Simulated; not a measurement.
A (100) slab of HfS (P-6m2 (No. 187)), 8 planes, outer planes Hf (top) and S (bottom), with 8 atoms (Hf4S4) in a surface cell of A = 11.729 Å², as cut from the bulk:

```yaml
crystal:
  lattice:
    - [3.39856, 0.00000, 0.00000]
    - [0.00000, 3.45118, 0.00000]
    - [0.00000, 0.00000, 24.81079]
  atoms:
    - { symbol: S, position: [0.00000, 0.50000, 0.30229] }
    - { symbol: Hf, position: [0.50000, 0.00000, 0.34183] }
    - { symbol: S, position: [0.50000, 0.50000, 0.42092] }
    - { symbol: Hf, position: [0.00000, 0.00000, 0.46046] }
    - { symbol: S, position: [0.00000, 0.50000, 0.53954] }
    - { symbol: Hf, position: [0.50000, 0.00000, 0.57908] }
    - { symbol: S, position: [0.50000, 0.50000, 0.65817] }
    - { symbol: Hf, position: [0.00000, 0.00000, 0.69771] }
```

Method: DFT PBE, scalar-relativistic, plane waves, PAW. Plane waves to 420 eV, a k mesh through Γ of 10×10×1 on the computed 8-atom cell and Gaussian smearing (0.10 eV); no spin polarisation. A dipole correction removes the field between periodic images along c.

Against the same 8 atoms in the bulk, the slab as cut lies 2.267 eV higher and the relaxed slab 2.257 eV higher.

Q: Work out the surface energy before and after relaxation.

A: The slab has two faces, so γ = (E_slab − N·E_bulk)/(2A), the mean of both. As cut: 2.267/(2 × 11.729) = 0.0966 eV/Å², and 1 eV/Å² = 16.02 J/m², so γ = 1.55 J/m². Relaxed: 2.257/(2 × 11.729) = 0.0962 eV/Å² = 1.54 J/m². Relaxation recovers 0.4 % of the cost of cutting.

Q: What is the ideal work of this cut, per area?

A: Griffith's ideal work is 2γ: 3.10 J/m² if the new faces stay rigid, 3.08 J/m² if they relax. Other cuts parallel to this plane can cost less. One thickness was run, 8 planes, so γ can still shift with it.

Wall times, where recorded: PBE single point (2 runs, 2 to 8 atoms), 14 s to 2.4 min each; PBE cell relaxation (2 atoms), 92 s; PBE relaxation (8 atoms), 10 min. They ran on one thread of various AMD EPYC and Intel Xeon processors. Launch command: `dft run input.yaml --threads 1 --pin off --max-ram 2560MiB --backend cpu --events-out ev --progress --plain --runs-dir out`. Each time covers all that its run computed. The hosts were shared with other jobs. The program was a development build.
